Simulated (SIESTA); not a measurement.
Crystal: Au.

```
CELL_PARAMETERS angstrom
0.00000 2.03500 2.03500
2.03500 0.00000 2.03500
2.03500 2.03500 0.00000
ATOMIC_POSITIONS crystal
Au 0.00000 0.00000 0.00000
```

Base run:

- Program: SIESTA 5.4.2
- Functional: PBE
- Potentials or basis: PseudoDojo 0.4 standard (PBE files)
- Basis: SZ (energy shift 0.003 Ry)
- Grid cutoff: 800 Ry
- Energy shift: 0.003 Ry
- k mesh: 11 × 11 × 11
- Occupations: fermi-dirac, width 0.05 eV
- Spin: no spin polarisation

Its results: band gap on the k mesh none (metal or under the smearing width); pressure 39.5 GPa.

Question: The run is repeated on the same cell with these changes: potentials or basis from PseudoDojo 0.4 standard (PBE files) to SG15 1.2 (PBE files) or PseudoDojo by element; basis from SZ (energy shift 0.003 Ry) to DZP (energy shift 0.003 Ry; two zetas on semicore shells). What comes out?

Answer: Band gap on the k mesh none (metal or under the smearing width); pressure 10.1 GPa.

Caveats: spin-orbit coupling is left out, which moves the levels of the heavy elements; the basis of atomic orbitals isn't converged, which shifts pressures, moduli and gaps; the basis has no polarisation orbitals (some runs); the pressure on the cell as given is tens of GPa (some runs); short orbitals over semicore shells can move pressures by several GPa (some runs).

Timing: of two timed runs behind this (PBE band structure), the shorter needed 4.8 s of wall time and the longer 17 s, on one thread of Intel Xeon 6975P-C (Granite Rapids). The hosts were shared, so the times are rough.
